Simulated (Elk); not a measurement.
# Pd (Fm-3m) in Elk: reference runs

Reference runs on Pd: the cell as given and a disturbed copy.

Program: Elk 11.2.3 (patched build). These are calculated values, not measurements. Logs are shortened: lines on timing, memory, paths and dates and some standing lists are left out, and cuts for length are marked.

## (1) The crystal as given

Symmetry: Fm-3m, No. 225, cubic system. The conventional cell has a = 3.893 Å, b = 3.893 Å, c = 3.893 Å, α = 90.00°, β = 90.00°, γ = 90.00°. Pd (site symmetry m-3m) has 12 Pd at 2.75 Å as nearest neighbours.

## (2) Single point, PBEsol

The input, elk.in:

```
tasks
  0
  33
  43
  53

xctype
  22

rgkmax
  10.0

gmaxvr
  20.0

lmaxapw
  10

lmaxo
  8

nrmtscf
  1.5

nxlo
  2

lorbcnd
  .true.

nempty
  8

epspot
  1e-06

epsengy
  1e-05

maxscl
  120

stype
  3

swidth
  0.001837466

tforce
  .true.

plot3d
  0 0 0
  1 0 0
  0 1 0
  0 0 1
  14 14 14

tshift
  .false.

sppath
  './'

avec
  0.00000000000 3.67835190158 3.67835190158
  3.67835190158 0.00000000000 3.67835190158
  3.67835190158 3.67835190158 0.00000000000

atoms
  1
  'Pd.in'
  1
  0.0000000000 0.0000000000 0.0000000000   0.000 0.000 0.000

ngridk
  12 12 12
```

The input, Pd.in:

```
 'Pd'                                       : spsymb
 'palladium'                                : spname
  -46.0000                                  : spzn
   193991.7927                              : spmass
  0.294884E-06    2.4400    40.2224    500    : rminsp, rmt, rmaxsp, nrmt
  14                                        : nstsp
   1   0   1   2.00000  T                   : nsp, lsp, ksp, occsp, spcore
   2   0   1   2.00000  T
   2   1   1   2.00000  T
   2   1   2   4.00000  T
   3   0   1   2.00000  T
   3   1   1   2.00000  T
   3   1   2   4.00000  T
   3   2   2   4.00000  T
   3   2   3   6.00000  T
   4   0   1   2.00000  F
   4   1   1   2.00000  F
   4   1   2   4.00000  F
   4   2   2   4.00000  F
   4   2   3   6.00000  F
   1                                        : apword
    0.1500   0  F                           : apwe0, apwdm, apwve
   0                                        : nlx
   6                                        : nlorb
   0   2                                    : lorbl, lorbord
    0.1500   0  F                           : lorbe0, lorbdm, lorbve
    0.1500   1  F
   1   2                                    : lorbl, lorbord
    0.1500   0  F                           : lorbe0, lorbdm, lorbve
    0.1500   1  F
   2   2                                    : lorbl, lorbord
    0.1500   0  F                           : lorbe0, lorbdm, lorbve
    0.1500   1  F
   0   2                                    : lorbl, lorbord
    0.1500   0  F                           : lorbe0, lorbdm, lorbve
   -3.1379   0  T
   1   2                                    : lorbl, lorbord
    0.1500   0  F                           : lorbe0, lorbdm, lorbve
   -1.8352   0  T
   2   2                                    : lorbl, lorbord
    0.1500   0  F                           : lorbe0, lorbdm, lorbve
   -0.1522   0  T
```

Potentials or basis: APW+lo converged.

On the command line:

```console
$ OMP_NUM_THREADS=2 elk
```

INFO.OUT:

```text
┌─────────────────────────┐
│ Elk code version 11.2.3 │
└─────────────────────────┘

All units are atomic (Hartree, Bohr, etc.)

┌─────────────────────────────────────────────────┐
│ Ground-state run starting from atomic densities │
└─────────────────────────────────────────────────┘

Lattice vectors :
   0.000000000       3.678351902       3.678351902
   3.678351902       0.000000000       3.678351902
   3.678351902       3.678351902       0.000000000

Reciprocal lattice vectors :
 -0.8540761563      0.8540761563      0.8540761563
  0.8540761563     -0.8540761563      0.8540761563
  0.8540761563      0.8540761563     -0.8540761563

Unit cell volume      :    99.53820872
Brillouin zone volume :    2.492010019

Muffin-tin inner radius fraction :   0.1000000000E-01

Nuclei treated as point charges

Species : 1 (Pd)
 parameters loaded from : Pd.in
 name : palladium
 nuclear charge    :   -46.00000000
 electronic charge :    46.00000000
 atomic mass :    193991.7927
 muffin-tin radius :    2.440000000
 number of radial points in muffin-tin :    749
 inner part over the whole radius :   0.9975461944E-02
 number on inner part of muffin-tin    :    538
 approximate nuclear radius :   0.8586907259E-04
 number of mesh points to nuclear radius :    279
 atomic positions (lattice), magnetic fields (Cartesian) :
  1 :   0.00000000  0.00000000  0.00000000    0.00000000  0.00000000  0.00000000

Total number of atoms per unit cell :    1
Total muffin-tin volume :    60.84965053
 ratio of muffin-tin to unit cell volume :   0.6113195255

Spin treatment :
 spin-unpolarised

Number of Bravais lattice symmetries :   48
Number of crystal symmetries         :   48
Crystal has inversion symmetry
Real symmetric eigensolver will be used

k-point grid :     12    12    12
k-point offset :    0.000000000       0.000000000       0.000000000
k-point set is reduced with full crystal symmetry group
Total number of k-points :       72

Muffin-tin radius times maximum |G+k| :    10.00000000
 using average radius
Maximum |G+k| for APW functions       :    4.098360656
Maximum (1/2)|G+k|²                   :    8.398280032
Maximum |G| for potential and density :    20.00000000
Constant for pseudocharge density :   12
 order of it for each species :   19
 order of it for pair densities of each species (exact exchange by exxq0 0: 21) :   19
Radial integration step length :    1

G-vector grid sizes :     35    35    35
Number of G-vectors :    13539

Maximum angular momentum used for
 APW functions            :   10
 outer part of muffin-tin :    8
 inner part of muffin-tin :    2

Total nuclear charge    :   -46.00000000
Total core charge       :    28.00000000
Total valence charge    :    18.00000000
Total excess charge     :    0.000000000
Total electronic charge :    46.00000000

Effective Wigner radius, rₛ :   0.8023819060

Number of empty states         :      8
Total number of valence states :     18
Total number of core states    :     28

Conduction state local-orbitals added automatically
Third-order local-orbitals added for an l without core states : F
Total number of local-orbitals :    115

Exchange-correlation functional :     22     0     0
 PBEsol, Phys. Rev. Lett. 100, 136406 (2008)
 gradient requirement :    1
 generalised gradient approximation (GGA)

Smearing type :    3
[... 16 lines left out ...]

Energies :
 Fermi                       :     0.20605309083780
 sum of occupied eigenvalues :     -3017.0739004512
 electron kinetic            :      5259.8299984900
 core electron kinetic       :      5094.4532228092
 Coulomb                     :     -10163.545497935
 Coulomb potential           :     -8098.5235275665
 nuclear-nuclear             :     -659.36922352758
 electron-nuclear            :     -10929.155385146
 Madelung                    :     -6114.2837341521
 xc potential                :     -178.38037137467
 exchange                    :     -138.41205473256
 correlation                 :     -2.7840866928562
 electron entropic           :    -0.65418580910632E-03
 total energy                :     -5044.9122950566

Density of states at Fermi energy :    62.56500841
 (states/Hartree/unit cell)

Estimated indirect band gap :   0.1224015241E-03
 from k-point 36 to k-point 70
Estimated direct band gap   :   0.5145474750E-02
 at k-point 40

Charges :
 core                        :    28.00000000
 valence                     :    18.00000000
 interstitial                :    1.591757405
 muffin-tins (core leakage)
  species : 1 (Pd)
   atom 1                    :    44.40824260     ( -0.2315369141E-05)
 total in muffin-tins        :    44.40824260
 total calculated charge     :    46.00030431
 total charge                :    46.00000000
 error                       :   0.3043139243E-03

┌─────────────────┐
│ Loop number : 2 │
└─────────────────┘

Energies :
 Fermi                       :     0.20627612284088
 sum of occupied eigenvalues :     -3017.1338314272
 electron kinetic            :      5260.0470275366
 core electron kinetic       :      5094.5653701943
 Coulomb                     :     -10163.758502474
 Coulomb potential           :     -8098.3889647180
 nuclear-nuclear             :     -659.36922352758
 electron-nuclear            :     -10929.722252842
 Madelung                    :     -6114.5640201153
 xc potential                :     -178.79189424578
 exchange                    :     -138.42628829532
 correlation                 :     -2.7841208918692
 electron entropic           :    -0.65193745950541E-03
 total energy                :     -5044.9225360623

Density of states at Fermi energy :    62.26825294
 (states/Hartree/unit cell)

Estimated indirect band gap :   0.7893561331E-04
 from k-point 70 to k-point 68
Estimated direct band gap   :   0.5144795575E-02
 at k-point 40

Charges :
 core                        :    28.00000000
 valence                     :    18.00000000
 interstitial                :    1.584519917
 muffin-tins (core leakage)
  species : 1 (Pd)
   atom 1                    :    44.41548008     ( -0.2315418520E-05)
 total in muffin-tins        :    44.41548008
 total calculated charge     :    46.00030408
 total charge                :    46.00000000
 error                       :   0.3040827685E-03

RMS change in Kohn-Sham potential (target) :   0.2013836560     (  0.1000000000E-05)
Absolute change in total energy (target)   :   0.1024100576E-01 (  0.1000000000E-04)

[... 14 loops left out; their totals and residuals stand in TOTENERGY.OUT and RMSDVS.OUT ...]

┌──────────────────┐
│ Loop number : 17 │
└──────────────────┘

Energies :
 Fermi                       :     0.35917546436769
 sum of occupied eigenvalues :     -3011.3090676679
 electron kinetic            :      5267.4272157449
 core electron kinetic       :      5094.5267941333
 Coulomb                     :     -10170.323467889
 Coulomb potential           :     -8092.4753979777
 nuclear-nuclear             :     -659.36922352758
 electron-nuclear            :     -10948.932861536
 Madelung                    :     -6124.0857688998
 xc potential                :     -186.26088543514
 exchange                    :     -138.93476276056
 correlation                 :     -2.7852148100199
 electron entropic           :    -0.71804230352229E-03
 total energy                :     -5044.6169477566

Density of states at Fermi energy :    67.39047692
 (states/Hartree/unit cell)

Estimated indirect band gap :   0.8156875117E-04
 from k-point 7 to k-point 61
Estimated direct band gap   :   0.4110957837E-02
 at k-point 40

Charges :
 core                        :    28.00000000
 valence                     :    18.00000000
 interstitial                :    1.303732576
 muffin-tins (core leakage)
  species : 1 (Pd)
   atom 1                    :    44.69626742     ( -0.2316615738E-05)
 total in muffin-tins        :    44.69626742
 total calculated charge     :    46.00028938
 total charge                :    46.00000000
 error                       :   0.2893753153E-03

RMS change in Kohn-Sham potential (target) :   0.3466372517E-08 (  0.1000000000E-05)
Absolute change in total energy (target)   :   0.2768500963E-05 (  0.1000000000E-04)

Convergence targets achieved

┌──────────────────┐
│ Loop number : 18 │
└──────────────────┘

Energies :
 Fermi                       :     0.35917546238039
 sum of occupied eigenvalues :     -3011.3090676751
 electron kinetic            :      5267.4272157588
 core electron kinetic       :      5094.5267942508
 Coulomb                     :     -10170.323467907
 Coulomb potential           :     -8092.4753980025
 nuclear-nuclear             :     -659.36922352758
 electron-nuclear            :     -10948.932861552
 Madelung                    :     -6124.0857689052
 xc potential                :     -186.26088543136
 exchange                    :     -138.93476276146
 correlation                 :     -2.7852148099564
 electron entropic           :    -0.71804230535755E-03
 total energy                :     -5044.6169477614

Density of states at Fermi energy :    67.39047712
 (states/Hartree/unit cell)

Estimated indirect band gap :   0.8156874680E-04
 from k-point 7 to k-point 61
Estimated direct band gap   :   0.4110957827E-02
 at k-point 40

Charges :
 core                        :    28.00000000
 valence                     :    18.00000000
 interstitial                :    1.303732573
 muffin-tins (core leakage)
  species : 1 (Pd)
   atom 1                    :    44.69626743     ( -0.2316615895E-05)
 total in muffin-tins        :    44.69626743
 total calculated charge     :    46.00028938
 total charge                :    46.00000000
 error                       :   0.2893753150E-03

┌──────────────────────────────┐
│ Self-consistent loop stopped │
└──────────────────────────────┘

Wrote STATE.OUT

Warning : forces can be off the total's slope at a low rgkmax or by a GGA

Forces :
 species :    1 (Pd)
  atom :    1
   Hellmann-Feynman          :    -0.00000000   -0.00000000    0.00000000
   IBS                       :     0.00000000    0.00000000   -0.00000000
   total force               :     0.00000000    0.00000000    0.00000000
   total magnitude           :     0.00000000
```

Run time: 17 s. Hardware: 2 threads of Arm Neoverse V2, shared host; peak memory 0.08 GiB.

Results:

* Free energy: -137271.0202 eV
* Band gap on the k mesh: none (metal or under the smearing width)
* Density of states at the Fermi level: 2.48 states/eV per cell

## (3) Single point, PBEsol (cell strained at random at fixed volume)

The input, elk.in:

```
tasks
  0

xctype
  22

rgkmax
  10.0

gmaxvr
  20.0

lmaxapw
  10

lmaxo
  10

nrmtscf
  1.5

nxlo
  2

lorbcnd
  .true.

nempty
  8

epspot
  1e-06

epsengy
  1e-05

maxscl
  120

stype
  3

swidth
  0.001837466

tforce
  .true.

sppath
  './'

avec
  -0.02102509286 3.69482464421 3.66958735182
  3.72479003137 0.01198275336 3.63657950560
  3.71225547799 3.64928413434 0.02451541701

atoms
  1
  'Pd.in'
  1
  0.0238370000 -0.0169870000 -0.0029670000   0.000 0.000 0.000

ngridk
  12 12 12
```

Changes to Pd.in since step 2:

```diff
@@ -4,3 +4,3 @@
    193991.7927                              : spmass
-  0.294884E-06    2.4400    40.2224    500    : rminsp, rmt, rmaxsp, nrmt
+  0.294884E-06    2.4000    40.2224    500    : rminsp, rmt, rmaxsp, nrmt
   14                                        : nstsp
```

Potentials or basis: APW+lo converged.

On the command line:

```console
$ OMP_NUM_THREADS=2 elk
```

INFO.OUT:

```text
┌─────────────────────────┐
│ Elk code version 11.2.3 │
└─────────────────────────┘

All units are atomic (Hartree, Bohr, etc.)

┌─────────────────────────────────────────────────┐
│ Ground-state run starting from atomic densities │
└─────────────────────────────────────────────────┘

Lattice vectors :
 -0.2102509286E-01   3.694824644       3.669587352
   3.724790031      0.1198275336E-01   3.636579506
   3.712255478       3.649284134      0.2451541701E-01

Reciprocal lattice vectors :
 -0.8376857295      0.8463954423      0.8552160903
  0.8395900725     -0.8599267998      0.8706513526
  0.8453825910      0.8676240990     -0.8687474502

Unit cell volume      :    99.53822767
Brillouin zone volume :    2.492009545

Muffin-tin inner radius fraction :   0.1000000000E-01

Nuclei treated as point charges

Species : 1 (Pd)
 parameters loaded from : Pd.in
 name : palladium
 nuclear charge    :   -46.00000000
 electronic charge :    46.00000000
 atomic mass :    193991.7927
 muffin-tin radius :    2.400000000
 number of radial points in muffin-tin :    749
 inner part over the whole radius :   0.9805818681E-02
 number on inner part of muffin-tin    :    537
 approximate nuclear radius :   0.8586907259E-04
 number of mesh points to nuclear radius :    280
 atomic positions (lattice), magnetic fields (Cartesian) :
  1 :   0.00000000  0.00000000  0.00000000    0.00000000  0.00000000  0.00000000

Total number of atoms per unit cell :    1
Total muffin-tin volume :    57.90583579
 ratio of muffin-tin to unit cell volume :   0.5817446939

Spin treatment :
 spin-unpolarised

[... 97 lines left out ...]
   atom 1                    :    44.26321114     ( -0.2296556492E-05)
 total in muffin-tins        :    44.26321114
 total calculated charge     :    46.00000239
 total charge                :    46.00000000
 error                       :   0.2385595884E-05

┌─────────────────┐
│ Loop number : 2 │
└─────────────────┘

Energies :
 Fermi                       :     0.21525246431452
 sum of occupied eigenvalues :     -3016.7209496071
 electron kinetic            :      5260.0192570202
 core electron kinetic       :      5094.5635969120
 Coulomb                     :     -10163.770005095
 Coulomb potential           :     -8097.9325586133
 nuclear-nuclear             :     -659.34047749487
 electron-nuclear            :     -10929.799278189
 Madelung                    :     -6114.8037257885
 xc potential                :     -178.80764801411
 exchange                    :     -138.42682895381
 correlation                 :     -2.7840984654433
 electron entropic           :    -0.62625809718714E-03
 total energy                :     -5044.9623017522
[... 9 lines left out ...]
Charges :
 core                        :    28.00000000
 valence                     :    18.00000000
 interstitial                :    1.729013417
 muffin-tins (core leakage)
  species : 1 (Pd)
   atom 1                    :    44.27098658     ( -0.2296628548E-05)
 total in muffin-tins        :    44.27098658
 total calculated charge     :    46.00000238
 total charge                :    46.00000000
 error                       :   0.2379443345E-05

RMS change in Kohn-Sham potential (target) :   0.1733983958     (  0.1000000000E-05)
Absolute change in total energy (target)   :   0.1233982861E-01 (  0.1000000000E-04)

[... 14 loops left out; their totals and residuals stand in TOTENERGY.OUT and RMSDVS.OUT ...]

┌──────────────────┐
│ Loop number : 17 │
└──────────────────┘

Energies :
 Fermi                       :     0.36880235100118
 sum of occupied eigenvalues :     -3010.8655033238
 electron kinetic            :      5267.4281788870
 core electron kinetic       :      5094.5265420634
 Coulomb                     :     -10170.324193740
 Coulomb potential           :     -8092.0322476669
 nuclear-nuclear             :     -659.34047749487
 electron-nuclear            :     -10948.991838623
 Madelung                    :     -6124.3080699070
 xc potential                :     -186.26143454396
 exchange                    :     -138.93495349794
 correlation                 :     -2.7851947233448
 electron entropic           :    -0.69975747859090E-03
 total energy                :     -5044.6168628322
[... 9 lines left out ...]
Charges :
 core                        :    28.00000000
 valence                     :    18.00000000
 interstitial                :    1.426836275
 muffin-tins (core leakage)
  species : 1 (Pd)
   atom 1                    :    44.57316373     ( -0.2298349255E-05)
 total in muffin-tins        :    44.57316373
 total calculated charge     :    46.00000226
 total charge                :    46.00000000
 error                       :   0.2263010707E-05

RMS change in Kohn-Sham potential (target) :   0.2738291856E-08 (  0.1000000000E-05)
Absolute change in total energy (target)   :   0.3032298082E-05 (  0.1000000000E-04)

Convergence targets achieved

┌──────────────────┐
│ Loop number : 18 │
└──────────────────┘

Energies :
 Fermi                       :     0.36880234948851
 sum of occupied eigenvalues :     -3010.8655032883
 electron kinetic            :      5267.4281789424
 core electron kinetic       :      5094.5265422336
 Coulomb                     :     -10170.324193765
 Coulomb potential           :     -8092.0322476993
 nuclear-nuclear             :     -659.34047749487
 electron-nuclear            :     -10948.991838645
 Madelung                    :     -6124.3080699155
 xc potential                :     -186.26143453140
 exchange                    :     -138.93495349901
 correlation                 :     -2.7851947232695
 electron entropic           :    -0.69975748484225E-03
 total energy                :     -5044.6168628025
[... 9 lines left out ...]
Charges :
 core                        :    28.00000000
 valence                     :    18.00000000
 interstitial                :    1.426836271
 muffin-tins (core leakage)
  species : 1 (Pd)
   atom 1                    :    44.57316373     ( -0.2298348743E-05)
 total in muffin-tins        :    44.57316373
 total calculated charge     :    46.00000226
 total charge                :    46.00000000
 error                       :   0.2263010124E-05

┌──────────────────────────────┐
│ Self-consistent loop stopped │
└──────────────────────────────┘

Wrote STATE.OUT

Warning : forces can be off the total's slope at a low rgkmax or by a GGA

Forces :
 species :    1 (Pd)
  atom :    1
   Hellmann-Feynman          :     0.00000000    0.00000000    0.00000000
   IBS                       :     0.00000000    0.00000000    0.00000000
   total force               :     0.00000000    0.00000000    0.00000000
   total magnitude           :     0.00000000
```

Run time: 3.6 min. Hardware: 2 threads of Arm Neoverse V2, shared host; peak memory 0.18 GiB.

What came out:

```
Free energy                          : -137271.0179 eV
Band gap on the k mesh               : none (metal or under the smearing width)
Density of states at the Fermi level : 2.38 states/eV per cell
```
